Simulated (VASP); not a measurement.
Wanted: the native input for a VASP 6.6.1 run.

```
Task                   : relaxation of the atoms
Functional             : PBE
Potentials or basis    : VASP PAW PBE potentials, release 64 (Rh_sv_GW, Mn_sv_GW)
Cutoff                 : 600 eV
k mesh                 : 9 × 9 × 9
Occupations            : methfessel-paxton, width 0.1 eV
Spin                   : collinear spin, random start
Starting moments       : [-0.32, 1.77] μB
Hubbard terms          : Mn d U = 2 eV, J = 0.5 eV, Rh d U = 6 eV, J = 0.5 eV
LDAUTYPE               : 2
Hund's J               : 0.5
Further INCAR settings : ALGO = Fast; EDIFF = 1e-07; IBRION = 2; EDIFFG = -0.01; NSW = 40
```

The structure of MnRh lies in POSCAR:

```
MnRh
1.0
    2.9605603870      0.0000000000      0.0000000000
    0.0000000000      2.9605603870      0.0000000000
    0.0000000000      0.0000000000      2.9605603870
Rh Mn
1 1
Direct
    0.5000000000      0.5000000000      0.5000000000
    0.0000000000      0.0000000000      0.0000000000
```

The cell isn't the ideal one: volume scaled by 0.92.

One way to write it, as run:

INCAR

```
SYSTEM = MnRh
PREC = Accurate
ENCUT = 600
EDIFF = 1E-7
ISMEAR = 1
SIGMA = 0.1
LREAL = .FALSE.
LASPH = .TRUE.
NELM = 150
ALGO = Fast
ISIF = 2
LWAVE = .FALSE.
LCHARG = .FALSE.
ISPIN = 2
MAGMOM = -0.32 1.77
LORBIT = 11
LMAXMIX = 4
LDAU = .TRUE.
LDAUTYPE = 2
LDAUL = 2 2
LDAUU = 6 2
LDAUJ = 0.5 0.5
LDAUPRINT = 1
GGA = PE
IBRION = 2
NSW = 40
EDIFFG = -0.01
```

KPOINTS

```
regular mesh
0
G
  9 9 9
  0 0 0
```

Potentials or basis: VASP PAW PBE potentials, release 64 (Rh_sv_GW, Mn_sv_GW).

Run with:

```console
$ cat potpaw_PBE.64/Rh_sv_GW/POTCAR potpaw_PBE.64/Mn_sv_GW/POTCAR > POTCAR
$ mpirun -np 1 vasp_std > vasp.out
```

It gave:

| Quantity | Value |
| --- | --- |
| Pressure after relaxing | 17.7 GPa |
| Band gap on the k mesh | none (metal or under the smearing width) |
| Net moment | 4.38 μB per cell |
| Site moments | Rh +0.83; Mn +3.48 μB |
| Valence electrons inside the program's atomic spheres | Rh 15.15; Mn 13.02 |

Caveat: the relaxation stopped at its first step, so nothing moved; the U is typed as a test and isn't derived for this compound.

It took 56 s on 1 thread of Intel(R) Xeon(R) Platinum 8488C (Sapphire Rapids), on a shared host, peak memory 0.2 GiB.
